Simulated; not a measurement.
**Tl₂O: reading a single point**

```
Tl O
1.0
     1.75947    3.04749    0.00000
    -1.75947    3.04749    0.00000
     0.00000   -2.03166   12.62388
Tl O
4 2
Cartesian
  0.0000 0.0000 10.9828
  0.0000 4.0633 1.6411
  0.0000 0.0000 4.6582
  0.0000 4.0633 7.9657
  0.0000 2.0317 3.1686
  0.0000 2.0317 9.4553
```

Level: PBE, no spin polarisation; 420 eV; 9×9×9 Γ-centred mesh; fermi-dirac occupations (width 0.1 eV); the program, fixed geometry.

Problem. Give the Bader charges.

Solution. Bader charges in e: Tl +0.56, O -1.12. In the mean Tl gives up most and O takes most.

Problem. Is it stable against the elements?

Solution. -0.55 eV an atom against the elements' usual phases (free molecules for gases, crystals otherwise, with no correction for O₂ or N₂), so it is bound against them; other compounds may still compete. Relaxing would lower it.

Problem. Is there a gap, and of what kind?

Solution. The gap is 0.45 eV, indirect (the least direct gap found is 0.55 eV).

Problem. Which atom feels the largest force, and which way?

Solution. The largest is on Tl3 (and as large on other atoms): 0.24 eV/Å, components (0.00, 0.00, 0.24). It makes 126° with the line to a nearest neighbour, O5 at 2.52 Å.

Problem. What is the character of the valence top and the conduction bottom?

Solution. Within 0.7 eV of the edges, the states project mainly on O p (50 %), Tl s (32 %) and Tl p (16 %) below the gap and on Tl p (70 %) above it.

Problem. Is the cell too large or too small?

Solution. The pressure is 3.2 GPa (compression positive), so with the atoms held at these fractions the cell would first expand.

Problem. Describe some of the short contacts.

Solution. Tl–O at 2.52 Å: least valence density 0.29 e/Å³ and ELF 0.14 there, a closed-shell (ionic or weak) contact. These are pseudo-fields; inside the PAW spheres they differ from the all-electron ones.

Origin: a database entry at a rescaled volume. Caveats: no spin-orbit coupling, which can shift this gap by tenths of an eV.

Run time: the run behind this (6 atoms in its input) took 55 s of wall time on one thread (processor not recorded). The program was a development build.
